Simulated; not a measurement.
Input, command and steps of a relaxation.

```yaml
crystal:
  lattice:
    - [0.0, -6.1926434474, -5.0825334897]
    - [6.1926434474, 0.0, 5.0825334897]
    - [-6.1926434474, 0.0, 5.0825334897]
  atoms:
    - { symbol: Ta, position: [0.3364350939, 0.5830870648, 0.7477997364] }
    - { symbol: Si, position: [0.8423949336, 0.3413207081, 0.0050206301] }
    - { symbol: Ta, position: [0.3386786278, 0.0911435799, 0.2501190011] }
    - { symbol: Si, position: [0.8360852888, 0.8332351229, 0.4966738871] }
    - { symbol: Ta, position: [0.1607194365, 0.2479365049, 0.9153263543] }
    - { symbol: Ta, position: [0.6681499621, 0.0051037065, 0.1665826586] }
    - { symbol: Ta, position: [0.1665862369, 0.7543488848, 0.4195652719] }
    - { symbol: Ta, position: [0.663018897, 0.5023811515, 0.6683101851] }
    - { symbol: Ta, position: [0.1663015488, 0.1669703424, 0.5052153002] }
    - { symbol: Ta, position: [0.663497426, 0.9138725288, 0.7489834548] }
    - { symbol: Si, position: [0.16201339, 0.6603061936, 0.9993864682] }
    - { symbol: Ta, position: [0.6659506401, 0.4175040672, 0.2528076531] }
    - { symbol: Ta, position: [0.3319866163, 0.4937195087, 0.3298410936] }
    - { symbol: Ta, position: [0.8395815366, 0.2538494606, 0.5920815819] }
    - { symbol: Ta, position: [0.3379696558, 0.002177895, 0.8369979471] }
    - { symbol: Ta, position: [0.8357821696, 0.7486856777, 0.0858780444] }
    - { symbol: Ta, position: [0.9998846585, 0.1218977768, 0.1260170745] }
    - { symbol: Si, position: [0.4973350061, 0.866824764, 0.3720433708] }
    - { symbol: Ta, position: [0.0009485998, 0.622473133, 0.6281513366] }
    - { symbol: Si, position: [0.5054866779, 0.3750686245, 0.8798462276] }
    - { symbol: Ta, position: [0.0006956544, 0.3833426633, 0.3801710821] }
    - { symbol: Si, position: [0.502479976, 0.1250622312, 0.6253595496] }
    - { symbol: Si, position: [0.9977637195, 0.8758241997, 0.875696402] }
    - { symbol: Si, position: [0.5007491162, 0.6230313705, 0.1239206772] }
  symmetry: { detect: false }
basis:
  ecutwfc: 420
kpoints:
  mp_grid: { grid: [2, 2, 2], shift: [0.5, 0.5, 0.5] }
hamiltonian:
  xc: pbe
scf:
  occupations: { method: gaussian, width: 0.1 }
  lower_state_search: "off"
output:
  forces: true
  stress: true
  eigenvalues: true
relax:
  adjacent_minimum: "off"
  f_tol: 0.04
  max_steps: 50
  cell: { stress_tol: 0.3 }
```

```bash
dft run input.yaml --threads 4 --pin off --max-ram 9216MiB --backend cpu --events-out ev --progress --plain --runs-dir out
```

Level of theory: DFT PBE, scalar-relativistic, plane waves, PAW.

Of 32 frames 8 are shown, positions in Å and forces in eV/Å; the SCF threshold varies from step to step. Steps run on the plane waves of an earlier cell, with a Pulay correction in the pressure. The basis is chosen afresh for the last frame, the zero of the energies, and at times for earlier ones too; energy and pressure step there, also at an unchanged geometry. Here that happened at step 32 (-2 meV/atom, 0.1 GPa); the frames before carry an error of that size.

```xyz
24
Lattice="0.0000 -6.1926 -5.0825 6.1926 0.0000 5.0825 -6.1926 0.0000 5.0825" Properties=species:S:1:pos:R:3:forces:R:3 pbc="T T T" step=1 free_energy_over_end_meV_per_atom=287.05 pressure_GPa=13.46
Ta   -1.0200   -2.0834    5.0543   -1.0093   -2.1943    0.6100
Si    2.0826   -5.2167   -2.5212    0.6635    0.1572   -0.0658
Ta   -0.9845   -2.0973    0.0131   -0.7180   -0.8068   -0.9599
Si    2.0842   -5.1776    2.5099    0.6212   -0.4568    0.3280
Ta   -4.1329   -0.9953    5.0955    1.4110   -0.7511   -0.9608
Ta   -1.0000   -4.1376   -2.5233   -0.9474    2.2628   -0.1521
Ta    2.0732   -1.0316    5.1198    2.4375   -1.0843   -0.1599
Ta   -1.0275   -4.1058    2.5803    0.0760    1.2471    0.3997
Ta   -2.0946   -1.0298    2.5712   -2.4816    0.1197   -0.4240
Ta    1.0211   -4.1088    5.0793    0.6356    0.7217   -0.3979
Si   -2.0998   -1.0033    7.6120   -0.4643    0.1067    0.2420
Ta    1.0199   -4.1240    0.0222    1.1532    1.8102    0.1243
Ta    1.0148   -2.0559    2.4984    0.4142   -2.2759    0.4361
Ta   -2.0946   -5.1992    0.0323   -2.5252    1.2059   -0.3605
Ta   -5.1697   -2.0929    2.5474   -0.1091   -1.0238    0.3295
Ta    4.1045   -5.1757   -0.0062   -1.1139    0.4231   -0.5200
Ta   -0.0255   -6.1919   -3.8219    0.3400    0.6055   -0.0602
Si    3.0640   -3.0798    3.7689    0.4098   -0.2641    0.3064
Ta   -0.0352   -0.0059    6.3515    0.4790   -0.3810    3.8181
Si   -3.1259   -3.1303    3.8090    0.0514    0.3281    0.0154
Ta    0.0196   -0.0043    3.8770    0.2060    0.2884   -2.2066
Si   -3.0982   -3.1117    1.2602    0.1073    0.0819    0.0963
Si    0.0008   -6.1788    3.8310   -0.0285   -0.1669   -0.6444
Si    3.0908   -3.1010    1.2513    0.3916    0.0468    0.2062
24
Lattice="-0.0141 -6.9085 -5.1122 5.8187 0.0777 5.0347 -5.8522 0.0162 5.0754" Properties=species:S:1:pos:R:3:forces:R:3 pbc="T T T" step=5 free_energy_over_end_meV_per_atom=129.51 pressure_GPa=3.69
Ta   -0.8470   -2.3586    5.1264   -0.4236   -0.1703    0.0605
Si    1.7710   -5.2624   -2.4740    0.0125   -0.1624   -0.0325
Ta   -0.9347   -2.2878   -0.0836    0.1449   -0.0614   -0.0875
Si    1.9892   -5.4484    2.6459   -0.0808   -0.2334   -0.3925
Ta   -3.7829   -1.3683    5.0737    0.2404    0.2604   -0.1030
Ta   -0.9220   -4.6720   -2.5889   -0.5270    0.3087   -0.0722
Ta    2.1318   -1.4279    4.7791    0.0441   -0.0083    0.5942
Ta   -0.8281   -4.6595    2.5589   -0.3625   -0.2967   -0.0358
Ta   -2.3700   -0.9443    2.4240   -0.0506   -0.2355    0.1573
Ta    0.9575   -4.4524    5.0602   -0.2250   -0.1101   -0.0817
Si   -2.2923   -0.7433    7.4521   -0.0360    0.2998   -0.0314
Ta    0.8439   -4.3706   -0.0693    0.0823   -0.1187    0.1805
Ta    0.8244   -2.4296    2.4977    0.0302   -0.1762   -0.3848
Ta   -2.1750   -5.7357    0.0253   -0.5209   -0.1345    0.3769
Ta   -4.9722   -2.5259    2.5486   -0.0892    0.3724   -0.1092
Ta    3.5553   -5.7513   -0.1279   -0.5768    0.0114    0.0195
Ta    0.0473   -6.9139   -3.8398    0.5495   -0.1064    0.0334
Si    2.9913   -3.4718    3.6705    0.1018    0.0837    0.1156
Ta    0.2652   -0.0202    6.4197    1.0867    0.3826    0.1151
Si   -2.8072   -3.3705    3.7597    0.0041   -0.0674   -0.0692
Ta   -0.0391   -0.0041    3.8554    0.7625    0.0744    0.2136
Si   -2.8185   -3.4395    1.2863   -0.1420    0.0901    0.1052
Si   -0.0402   -6.8621    3.8070   -0.1106    0.0739   -0.3401
Si    2.9309   -3.4732    1.2356    0.0859   -0.0760   -0.2318
24
Lattice="0.0774 -7.1539 -5.1654 5.6842 -0.0675 5.1534 -5.6445 0.1270 5.1050" Properties=species:S:1:pos:R:3:forces:R:3 pbc="T T T" step=10 free_energy_over_end_meV_per_atom=63.10 pressure_GPa=-0.46
Ta   -0.7439   -2.3014    5.1847   -0.0550   -0.0476    0.1641
Si    1.7708   -5.2955   -2.6011   -0.0747   -0.0626    0.0394
Ta   -0.7186   -2.2293   -0.0811    0.2004   -0.0233   -0.0838
Si    2.2041   -5.9214    2.8954    0.1350   -0.1586    0.0707
Ta   -3.4591   -1.5203    5.0984    0.0095    0.1026   -0.1052
Ta   -0.8818   -4.9707   -2.6715    0.0329   -0.1271   -0.1360
Ta    2.1709   -1.6989    5.0020   -0.1735    0.0550    0.0605
Ta   -0.7447   -4.9549    2.6014   -0.0456   -0.1097   -0.0165
Ta   -2.1222   -1.0383    2.4682   -0.0125    0.0853   -0.0197
Ta    0.9370   -4.5282    5.0923   -0.0733   -0.0104    0.0895
Si   -2.8719   -0.3744    7.6420   -0.0187   -0.0556   -0.0493
Ta    0.7597   -4.5538   -0.0730   -0.0369   -0.0740    0.0468
Ta    0.8155   -2.4924    2.5162    0.1714   -0.0592   -0.0590
Ta   -2.1834   -5.9912    0.1405    0.1276    0.0801   -0.0395
Ta   -4.7587   -2.5032    2.5512   -0.0668    0.1040   -0.0609
Ta    3.3109   -6.1312   -0.0522    0.1233    0.0911    0.0220
Ta    0.4612   -7.0938   -3.9547    0.0689    0.1339    0.2965
Si    3.0782   -3.6672    3.7376   -0.0644    0.0858   -0.0047
Ta    0.5111   -0.0161    6.5086    0.0593   -0.1308   -0.0826
Si   -2.5866   -3.5424    3.7919   -0.0022    0.0690    0.0588
Ta    0.3705    0.0506    3.8798   -0.1897    0.0948    0.0176
Si   -2.5633   -3.5271    1.2712   -0.0768   -0.0525    0.0050
Si   -0.0492   -7.1283    3.8214   -0.1363   -0.0117   -0.0989
Si    2.8895   -3.7786    1.2963    0.0980    0.0214   -0.1151
24
Lattice="0.2288 -7.0787 -5.1510 5.7475 -0.2490 5.1757 -5.6778 0.2782 5.0907" Properties=species:S:1:pos:R:3:forces:R:3 pbc="T T T" step=14 free_energy_over_end_meV_per_atom=41.29 pressure_GPa=0.03
Ta   -0.6180   -2.3244    5.2413   -0.0136   -0.0230   -0.0811
Si    1.7993   -5.2293   -2.6048   -0.0726    0.0829   -0.0965
Ta   -0.5844   -2.4096   -0.0646   -0.2744   -0.2219    0.0347
Si    2.2562   -6.4170    3.5001   -0.4146   -0.0428   -0.1150
Ta   -3.2489   -1.3427    5.1287    0.2477   -0.0485    0.1360
Ta   -0.8282   -4.9382   -2.7183   -0.0257    0.0591    0.1102
Ta    2.3566   -1.6546    4.9658    0.4139    0.0184   -0.0558
Ta   -0.6426   -4.8905    2.6423    0.1648   -0.0871    0.0883
Ta   -2.0437   -0.9190    2.4232    0.0229    0.0116    0.1446
Ta    1.0277   -4.4518    5.1445   -0.0335    0.0407   -0.0196
Si   -2.9271   -0.1807    7.5984   -0.2685    0.0616   -0.0430
Ta    0.9310   -4.5512   -0.1090   -0.0425    0.1296   -0.0526
Ta    0.9904   -2.5360    2.4898   -0.0409    0.2419    0.1009
Ta   -1.9408   -5.6935    0.2394   -0.0551    0.0218   -0.1205
Ta   -4.7201   -2.2388    2.5281   -0.0134    0.0824    0.1103
Ta    3.5013   -6.0475   -0.1126   -0.1684    0.0471   -0.0373
Ta    0.6374   -7.0469   -4.0526    0.1386   -0.1074   -0.4611
Si    3.1461   -3.7558    3.7154    0.0422   -0.0943    0.0636
Ta    0.7060    0.0328    6.5020    0.0173    0.1551    0.2620
Si   -2.5028   -3.3584    3.7585    0.0656   -0.0233   -0.0949
Ta    0.3511    0.0007    3.8406   -0.0036   -0.1702   -0.0130
Si   -2.5367   -3.3406    1.2944    0.0891    0.0384    0.0773
Si   -0.3897   -7.3325    3.6392    0.1070   -0.2402   -0.0423
Si    2.9909   -3.8590    1.3237    0.1176    0.0683    0.1049
24
Lattice="0.2475 -7.1909 -5.1684 5.6133 -0.2149 5.1287 -5.6125 0.2808 5.1277" Properties=species:S:1:pos:R:3:forces:R:3 pbc="T T T" step=19 free_energy_over_end_meV_per_atom=28.62 pressure_GPa=0.17
Ta   -0.6045   -2.2156    5.2615   -0.0145    0.0871   -0.0214
Si    1.8364   -5.3370   -2.6572   -0.0206    0.0662    0.0161
Ta   -0.6117   -2.6560   -0.1603   -0.0103   -0.0170    0.0595
Si    1.8489   -6.4632    3.6357    0.0403   -0.0176   -0.1345
Ta   -3.2659   -1.3499    5.1523   -0.0362   -0.0354   -0.0017
Ta   -0.7764   -4.9540   -2.6707    0.0316   -0.0008    0.0611
Ta    2.4926   -1.6176    4.8978   -0.1296   -0.0985    0.0421
Ta   -0.4913   -5.0605    2.7225   -0.0238    0.1259    0.0157
Ta   -2.0827   -0.7568    2.5735   -0.0584    0.0957   -0.0598
Ta    0.9802   -4.3800    5.2338    0.0581   -0.1137   -0.0578
Si   -3.0546   -0.1763    7.5193    0.0127   -0.0575    0.0169
Ta    1.0019   -4.6590   -0.1369   -0.0527    0.1205   -0.0274
Ta    0.8638   -2.5218    2.4667   -0.0010   -0.0450   -0.0119
Ta   -1.9006   -5.7721    0.2112   -0.0047   -0.0752   -0.0179
Ta   -4.6134   -2.2922    2.5764    0.0765   -0.0767   -0.0777
Ta    3.4618   -6.0579   -0.1781   -0.0683   -0.0547    0.0592
Ta    0.4497   -7.1267   -4.2533   -0.0190   -0.0554   -0.1568
Si    2.9380   -3.8692    3.6650    0.0425   -0.0012    0.0506
Ta    0.7979    0.0693    6.4693    0.0670    0.0704    0.1871
Si   -2.3708   -3.3744    3.7739   -0.0513    0.0051    0.0188
Ta    0.3251    0.0102    3.7892    0.0323   -0.0049    0.1031
Si   -2.3973   -3.3586    1.4204    0.0576    0.0225   -0.0927
Si   -0.5631   -7.6973    3.4076    0.0560    0.0502    0.0224
Si    2.9802   -3.8087    1.3126    0.0157    0.0103    0.0071
24
Lattice="0.1103 -7.1793 -5.0605 5.7653 -0.0783 5.0215 -5.7444 0.1631 4.9961" Properties=species:S:1:pos:R:3:forces:R:3 pbc="T T T" step=23 free_energy_over_end_meV_per_atom=25.97 pressure_GPa=0.39
Ta   -0.7969   -1.9131    5.2384    0.4164    0.0851    0.0432
Si    1.8401   -5.3399   -2.6589   -0.3052   -0.0595    0.1243
Ta   -0.7034   -2.6513   -0.2186   -0.1291   -0.0547    0.0573
Si    1.8685   -6.3481    3.6204   -0.0634    0.0500    0.2105
Ta   -3.6411   -1.5517    4.9538    0.0668    0.3207   -0.0575
Ta   -0.8476   -4.9384   -2.5428    0.0438   -0.0727   -0.2387
Ta    2.4957   -1.5457    4.8133    0.0892    0.0433   -0.0151
Ta   -0.5369   -5.0463    2.6264   -0.0822    0.0438    0.3549
Ta   -2.0905   -0.7824    2.5473    0.0962   -0.1729    0.0264
Ta    0.8261   -4.2501    5.0928    0.0164   -0.0097   -0.0279
Si   -3.2205   -0.4061    7.2734    0.1680    0.0839   -0.1510
Ta    1.0303   -4.5546   -0.1262    0.1225   -0.2767   -0.2828
Ta    0.7943   -2.4880    2.4182   -0.3786   -0.2897    0.2483
Ta   -1.8877   -6.0160    0.2134    0.0027    0.0311   -0.1205
Ta   -4.7088   -2.4486    2.4075   -0.1094   -0.1502    0.2144
Ta    3.4262   -5.9637   -0.1807    0.0888   -0.3143    0.2778
Ta    0.2450   -7.0675   -4.2536   -0.0641    0.4070    0.3709
Si    2.9546   -3.8448    3.6953   -0.2569   -0.0052   -0.1085
Ta    0.9236    0.1713    6.4063    0.0864   -0.0740   -0.5287
Si   -2.4108   -3.4049    3.6745    0.1589    0.1347    0.0263
Ta    0.3996    0.0889    3.7363   -0.0763    0.0852   -0.1124
Si   -2.4902   -3.5141    1.2905   -0.1428    0.1253    0.0972
Si   -0.8098   -7.6602    3.2213    0.1114    0.0170   -0.2553
Si    3.0208   -3.7227    1.3171    0.1404    0.0522   -0.1533
24
Lattice="0.0991 -7.3902 -5.2095 5.5979 0.0305 5.0516 -5.5928 0.2339 5.0454" Properties=species:S:1:pos:R:3:forces:R:3 pbc="T T T" step=28 free_energy_over_end_meV_per_atom=2.41 pressure_GPa=0.00
Ta   -0.8301   -1.6299    5.5118   -0.0103    0.0352    0.0081
Si    1.7879   -5.4400   -2.8650    0.0250    0.0187   -0.0266
Ta   -0.7670   -2.8380   -0.3995   -0.0439    0.0023   -0.0132
Si    1.7789   -6.2815    3.5938   -0.0480    0.0094    0.0237
Ta   -3.6608   -1.4977    4.8625   -0.0239   -0.0348   -0.0896
Ta   -0.9581   -5.1554   -2.6162   -0.0066   -0.0229    0.0028
Ta    2.3802   -1.5614    4.8321   -0.0342    0.0011   -0.0518
Ta   -0.5104   -5.2021    2.5250   -0.0717    0.0575   -0.0276
Ta   -2.0149   -0.7282    2.6196    0.0078    0.0067   -0.0299
Ta    0.4817   -4.1769    5.0019    0.0095   -0.0118   -0.0131
Si   -3.1122   -0.4301    7.2146    0.0279   -0.0499   -0.0236
Ta    1.0641   -4.6558   -0.3389    0.0940   -0.0021    0.0344
Ta    0.4629   -2.4661    2.4526    0.0538    0.0334    0.0048
Ta   -1.7976   -6.0654    0.1001   -0.0142   -0.0002    0.0247
Ta   -4.5556   -2.5570    2.3926   -0.0230    0.0094   -0.0037
Ta    3.3549   -6.1605   -0.3485    0.0410    0.0566    0.0770
Ta    0.2600   -7.2194   -4.3142    0.0036   -0.0034    0.0430
Si    2.6577   -3.8397    3.6195   -0.0052    0.0087    0.0275
Ta    1.0791    0.3262    6.4598   -0.0104   -0.0582    0.0177
Si   -1.9412   -3.3193    3.8423   -0.0166   -0.0117    0.0042
Ta    0.4625    0.1561    3.7541   -0.0123   -0.0607    0.0184
Si   -2.2795   -3.4427    1.4534   -0.0005   -0.0594    0.0383
Si   -0.6813   -7.7741    3.1079    0.0770    0.0186    0.0198
Si    2.8673   -3.7257    1.2362   -0.0188    0.0576   -0.0650
24
Lattice="0.0826 -7.3838 -5.2035 5.6063 0.0399 5.0542 -5.5935 0.2180 5.0386" Properties=species:S:1:pos:R:3:forces:R:3 pbc="T T T" step=32 free_energy_over_end_meV_per_atom=0.00 pressure_GPa=0.03
Ta   -0.8407   -1.6223    5.5097    0.0014   -0.0001    0.0142
Si    1.7855   -5.4362   -2.8582    0.0092   -0.0030   -0.0022
Ta   -0.7817   -2.8484   -0.3958   -0.0012    0.0036    0.0055
Si    1.7560   -6.2649    3.6006    0.0074   -0.0061    0.0071
Ta   -3.6773   -1.5021    4.8294    0.0098    0.0061   -0.0053
Ta   -0.9678   -5.1518   -2.6086    0.0174   -0.0104   -0.0044
Ta    2.3823   -1.5607    4.8299   -0.0066   -0.0066    0.0146
Ta   -0.5291   -5.1988    2.5176   -0.0037   -0.0145   -0.0076
Ta   -2.0102   -0.7241    2.6106   -0.0071    0.0068   -0.0047
Ta    0.4686   -4.1778    5.0026    0.0265    0.0383   -0.0127
Si   -3.0943   -0.4654    7.1954    0.0018   -0.0012   -0.0055
Ta    1.0664   -4.6535   -0.3256   -0.0141    0.0006   -0.0059
Ta    0.4623   -2.4649    2.4533   -0.0122    0.0076   -0.0146
Ta   -1.8142   -6.0661    0.0940    0.0134   -0.0033    0.0116
Ta   -4.5716   -2.5752    2.3805   -0.0025    0.0158    0.0032
Ta    3.3579   -6.1469   -0.3221   -0.0074   -0.0036   -0.0021
Ta    0.2531   -7.2140   -4.2972   -0.0004   -0.0184    0.0209
Si    2.6485   -3.8351    3.6211    0.0112    0.0044   -0.0035
Ta    1.0859    0.3113    6.4634   -0.0058   -0.0104   -0.0040
Si   -1.9461   -3.3222    3.8411   -0.0007   -0.0025    0.0069
Ta    0.4770    0.1490    3.7540   -0.0032   -0.0128   -0.0032
Si   -2.2942   -3.4517    1.4562   -0.0169    0.0078   -0.0087
Si   -0.6693   -7.7719    3.1305   -0.0099   -0.0017   -0.0063
Si    2.8672   -3.7009    1.2349   -0.0065    0.0037    0.0067
```

Time: 6.2 min on 4 threads of Intel(R) Xeon(R) Platinum 8488C (Sapphire Rapids), on a shared host, peak memory 1.4 GiB.

The k mesh is coarse. Spin–orbit coupling is left out, which can shift energies with elements as heavy as these.